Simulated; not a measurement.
A relaxation computed with an electronic-structure code, from input to last step.

```yaml
crystal:
  lattice:
    - [4.07, 0.0, 0.0]
    - [0.0, 4.07, 0.0]
    - [0.0, 0.0, 3.72]
  atoms:
    - { symbol: Sn, position: [0.0, 0.0, 0.0] }
    - { symbol: Pd, position: [0.0, 0.5, 0.5] }
    - { symbol: Pd, position: [0.5, 0.0, 0.5] }
    - { symbol: Pd, position: [0.5, 0.5, 0.0] }
basis:
  ecutwfc: 420
kpoints:
  mp_grid: { grid: [4, 4, 6] }
hamiltonian:
  xc: pbe
scf:
  occupations: { method: gaussian, width: 0.1 }
  lower_state_search: "off"
output:
  forces: true
  stress: true
  eigenvalues: true
relax:
  adjacent_minimum: "off"
  f_tol: 0.04
  max_steps: 70
  cell: { stress_tol: 0.4 }
```

```bash
dft run input.yaml --threads 1 --pin off --max-ram 2560MiB --backend cpu --events-out ev --progress --plain --runs-dir out
```

Level of theory: DFT PBE, scalar-relativistic, plane waves, PAW.

Of 6 frames 6 are shown, positions in Å and forces in eV/Å; the SCF threshold varies from step to step. Steps run on the plane waves of an earlier cell, with a Pulay correction in the pressure. The basis is chosen afresh for the last frame, the zero of the energies, and at times for earlier ones too; energy and pressure step there, also at an unchanged geometry.

```xyz
4
Lattice="4.0700 0.0000 0.0000 0.0000 4.0700 0.0000 0.0000 0.0000 3.7200" Properties=species:S:1:pos:R:3:forces:R:3 pbc="T T T" step=1 free_energy_over_end_meV_per_atom=57.97 pressure_GPa=12.39
Sn    0.0000    0.0000    0.0000    0.0000    0.0000    0.0000
Pd    0.0000    2.0350    1.8600    0.0000    0.0000    0.0000
Pd    2.0350    0.0000    1.8600    0.0000    0.0000    0.0000
Pd    2.0350    2.0350    0.0000    0.0000    0.0000    0.0000
4
Lattice="4.1526 0.0000 0.0000 0.0000 4.1526 0.0000 0.0000 0.0000 3.9013" Properties=species:S:1:pos:R:3:forces:R:3 pbc="T T T" step=2 free_energy_over_end_meV_per_atom=11.61 pressure_GPa=-2.78
Sn    0.0000    0.0000    0.0000    0.0000    0.0000    0.0000
Pd    0.0000    2.0763    1.9506    0.0000    0.0000    0.0000
Pd    2.0763    0.0000    1.9506    0.0000    0.0000    0.0000
Pd    2.0763    2.0763    0.0000    0.0000    0.0000    0.0000
4
Lattice="4.0866 0.0000 0.0000 0.0000 4.0866 0.0000 0.0000 0.0000 3.9598" Properties=species:S:1:pos:R:3:forces:R:3 pbc="T T T" step=3 free_energy_over_end_meV_per_atom=2.28 pressure_GPa=-0.49
Sn    0.0000    0.0000    0.0000    0.0000    0.0000    0.0000
Pd    0.0000    2.0433    1.9799    0.0000    0.0000    0.0000
Pd    2.0433    0.0000    1.9799    0.0000    0.0000    0.0000
Pd    2.0433    2.0433    0.0000    0.0000    0.0000    0.0000
4
Lattice="4.0527 0.0000 0.0000 0.0000 4.0527 0.0000 0.0000 0.0000 4.0042" Properties=species:S:1:pos:R:3:forces:R:3 pbc="T T T" step=4 free_energy_over_end_meV_per_atom=0.90 pressure_GPa=0.26
Sn    0.0000    0.0000    0.0000    0.0000    0.0000    0.0000
Pd    0.0000    2.0263    2.0021    0.0000    0.0000    0.0000
Pd    2.0263    0.0000    2.0021    0.0000    0.0000    0.0000
Pd    2.0263    2.0263    0.0000    0.0000    0.0000    0.0000
4
Lattice="4.0474 0.0000 0.0000 0.0000 4.0474 0.0000 0.0000 0.0000 4.0186" Properties=species:S:1:pos:R:3:forces:R:3 pbc="T T T" step=5 free_energy_over_end_meV_per_atom=0.79 pressure_GPa=0.07
Sn    0.0000    0.0000    0.0000    0.0000    0.0000    0.0000
Pd    0.0000    2.0237    2.0093    0.0000    0.0000    0.0000
Pd    2.0237    0.0000    2.0093    0.0000    0.0000    0.0000
Pd    2.0237    2.0237    0.0000    0.0000    0.0000    0.0000
4
Lattice="4.0474 0.0000 0.0000 0.0000 4.0474 0.0000 0.0000 0.0000 4.0186" Properties=species:S:1:pos:R:3:forces:R:3 pbc="T T T" step=6 free_energy_over_end_meV_per_atom=0.00 pressure_GPa=0.11
Sn    0.0000    0.0000    0.0000    0.0000    0.0000    0.0000
Pd    0.0000    2.0237    2.0093    0.0000    0.0000    0.0000
Pd    2.0237    0.0000    2.0093    0.0000    0.0000    0.0000
Pd    2.0237    2.0237    0.0000    0.0000    0.0000    0.0000
```

The run took 24 s on 1 thread of Arm Neoverse V1, on a shared host, peak memory 0.36 GiB.

The k mesh is coarse.